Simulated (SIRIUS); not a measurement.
A run of SIRIUS 7.12.0:

Contents of run.py:

```python
import json, subprocess
import numpy as np
from ase.io import read
from ase.units import Bohr, Hartree
from ase.calculators.calculator import Calculator, all_changes, SCFError
from ase.optimize import BFGS
from ase.calculators.mixing import SumCalculator
from dftd3.ase import DFTD3

class Sirius(Calculator):
    """Writes sirius.json, runs sirius.scf and reads output.json. Species files lie in the folder."""
    implemented_properties = ["energy", "free_energy", "forces", "magmom", "magmoms"]

    def __init__(self, settings, start):
        super().__init__()
        self.settings, self.start, self.warm = settings, start, False

    def run(self, atoms, settings, task):
        symbols = atoms.get_chemical_symbols()
        types = sorted(set(symbols))
        spin = settings["parameters"]["num_mag_dims"] > 0
        rows = {t: [] for t in types}
        for s, x, m in zip(symbols, atoms.get_scaled_positions(wrap=False), atoms.get_initial_magnetic_moments()):
            rows[s].append(list(x) + ([0, 0, m] if spin else []))
        cell = dict(lattice_vectors=(atoms.cell[:] / Bohr).tolist(), atom_types=types,
                    atom_files={t: t + ".json" for t in types}, atoms=rows)
        with open("sirius.json", "w") as f:
            json.dump(dict(settings, unit_cell=cell), f, indent=1)
        with open("sirius.log", "a") as log:
            subprocess.run(["sirius.scf", "--input=sirius.json", "--output=output.json", f"--task={task}"],
                           stdout=log, stderr=log, check=True)
        with open("output.json") as f:
            return json.load(f)["ground_state"], np.argsort(np.argsort(symbols, kind="stable"))

    def calculate(self, atoms=None, properties=["energy"], system_changes=all_changes):
        super().calculate(atoms, properties, system_changes)
        if not self.warm or "cell" in system_changes:
            loose = dict(self.settings, parameters={**self.settings["parameters"], **self.start})
            self.run(atoms, loose, task=0)  # loose LDA density as the start
            self.warm = True
        gs, order = self.run(atoms, self.settings, task=1)
        if not gs["converged"]:
            raise SCFError("SIRIUS did not converge")
        e = gs["energy"]
        free = e["free"] * Hartree  # E - TS, whose slope the forces are
        self.results = dict(energy=free, free_energy=free,
                            forces=np.array(gs["forces"])[order] * Hartree / Bohr)
        if "magnetisation" in gs:
            self.results["magmom"] = gs["magnetisation"]["total"][2]
            self.results["magmoms"] = np.array(gs["magnetisation"]["atoms"])[order, 2]
        self.gap, self.fermi = gs["band_gap"] * Hartree, gs["efermi"] * Hartree

settings = {'control': {'processing_unit': 'cpu',
             'std_evp_solver_name': 'lapack',
             'gen_evp_solver_name': 'lapack',
             'verbosity': 1,
             'print_forces': True,
             'ortho_rf': True,
             'use_second_variation': True,
             'rmt_max': 3.0},
 'parameters': {'electronic_structure_method': 'full_potential_lapwlo',
                'xc_functionals': ['XC_GGA_X_PBE', 'XC_GGA_C_PBE'],
                'core_relativity': 'dirac',
                'valence_relativity': 'iora',
                'num_fv_states': 25,
                'smearing': 'fermi_dirac',
                'smearing_width': 0.0018374661,
                'pw_cutoff': 22,
                'gk_cutoff': 4.25,
                'lmax_apw': 11,
                'lmax_rho': 8,
                'lmax_pot': 8,
                'num_mag_dims': 0,
                'auto_rmt': 0,
                'ngridk': [6, 6, 6],
                'shiftk': [0, 0, 0],
                'num_dft_iter': 80,
                'energy_tol': 1e-07,
                'density_tol': 1e-05,
                'use_symmetry': True},
 'settings': {'tol_ne': 1e-10},
 'iterative_solver': {'type': 'exact'},
 'mixer': {'type': 'anderson', 'beta': 0.5, 'max_history': 8}}
start = {'xc_functionals': ['XC_LDA_X', 'XC_LDA_C_PW'],
 'ngridk': [2, 2, 2],
 'gk_cutoff': 3.4,
 'smearing': 'fermi_dirac',
 'smearing_width': 0.0055,
 'energy_tol': 0.01,
 'density_tol': 0.05,
 'num_dft_iter': 30}

from ase import Atoms
atoms = Atoms(['Hf', 'B'],
              cell=[[0.0, 2.31, 2.31], [2.31, 0.0, 2.31], [2.31, 2.31, 0.0]],
              scaled_positions=[[0.496794, 0.511414, 0.508457], [-0.009645, -0.005392, -0.007183]], pbc=True)
sirius = Sirius(settings, start)
dispersion = DFTD3(method="pbe", damping="d3zero")
atoms.calc = SumCalculator([sirius, dispersion])

opt = BFGS(atoms, trajectory="relax.traj")
done = opt.run(fmax=0.03, steps=20)
print("converged", done)
print("scaled positions")
print(atoms.get_scaled_positions())
print("gap", sirius.gap, "eV")
result = dict(done=bool(done), free_energy=atoms.get_potential_energy(), forces=atoms.get_forces().tolist())
result.update(gap=sirius.gap, fermi=sirius.fermi, **{k: np.array(v).tolist() for k, v in sirius.results.items() if "mag" in k})
result['dispersion'] = dispersion.get_potential_energy(atoms)
with open("result.json", "w") as f:
    json.dump(result, f)
```

Potentials or basis: all-electron FP-LAPW, apw+lo standard.

Run with:

```bash
$ OMP_NUM_THREADS=1 python run.py
```

Hardware: 1 thread of Intel(R) Xeon(R) Platinum 8375C CPU @ 2.90GHz (Ice Lake), with other jobs on the host.

Problem. How long does it take, and how much memory?

Solution. It took 7.3 min on 1 thread of Intel(R) Xeon(R) Platinum 8375C CPU @ 2.90GHz (Ice Lake), on a shared host, peak memory 0.71 GiB. Counts: scf iterations 33, scf runs 5, bands 25, ion steps 4.
